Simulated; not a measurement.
Crystal: NiPt.

```xyz
2
Lattice="2.7099 0.0000 0.0000 0.0000 2.7099 0.0000 0.0000 0.0000 3.5783" Properties=species:S:1:pos:R:3 pbc="T T T"
Pt    0.0000    0.0000    0.0000
Ni    1.3550    1.3550    1.7892
```

The cell comes from a database or a generator and needn't be the stable form of this composition.

```yaml
Program: an electronic-structure code
Task: relaxation of cell and atoms
Functional: PBEsol
Potentials_or_basis: all-electron LAPW, scalar-relativistic
Basis_error_allowed: 0.001 eV/atom
k_mesh: 7 × 7 × 6
Occupations: fermi-dirac, width 0.05 eV
Spin: collinear spin, ferromagnetic start
Starting_moments: "[0.0, 1.0] μB"
```

At the start: volume 13.14 Å³/atom.

Where does the relaxation end?

Over 6 steps the energy falls by 7.5 meV/atom and the volume is 12.84 Å³/atom (-2.2 %); space group P4/mmm (No. 123, to 0.05 Å); moment 0.97 μB per cell.

The path:
```csv
step,energy change (eV),largest force (eV/Å),volume (Å³)
1,0.0000,0.0000,26.28
2,-0.0133,0.0000,25.46
3,-0.0149,0.0000,25.67
4,-0.0150,0.0000,25.69
5,-0.0150,0.0000,25.69
6,-0.0150,0.0000,25.69
```

Final structure:
```
CELL_PARAMETERS angstrom
2.66814 0.00000 0.00000
0.00000 2.66814 0.00000
0.00000 0.00000 3.60865
ATOMIC_POSITIONS crystal
Pt 0.00000 0.00000 0.00000
Ni 0.50000 0.50000 0.50000
```

Caveat: the k mesh is thin for a metal, which can move the energy by tens of meV per atom.

Run time: the PBEsol cell relaxation behind this (2 atoms in its input) needed 1.7 min (wall time) on 2 threads of Arm Neoverse V1, with a peak memory of 0.53 GiB. Launch command: `dft run input.yaml --threads 2 --pin off --max-ram 6144MiB --backend cpu --events-out ev --progress --plain --runs-dir out`. The host was shared, and the program was a development build.
